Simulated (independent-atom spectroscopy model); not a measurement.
Calculated: refractive index n = 1 − δ + i β from Henke atomic scattering factors, independent atoms; the tables cover 30 eV to 30 keV.

The intended calculation: Rb₂PdCl₆, density 3.265 g/cm³, photon energy 17479.3 eV.

Q: This was typed. What does the program do?

```yaml
formula: Rb6PdCl2
density: 3.265   # g/cm3
photon_energy: 17479.3   # eV
```

A: It runs and returns δ = 1.901e-06, β = 1.231e-07. The atom counts were typed in reverse order, Rb₆PdCl₂ for Rb₂PdCl₆. The sound input gives δ = 1.992e-06 and β = 7.157e-08.
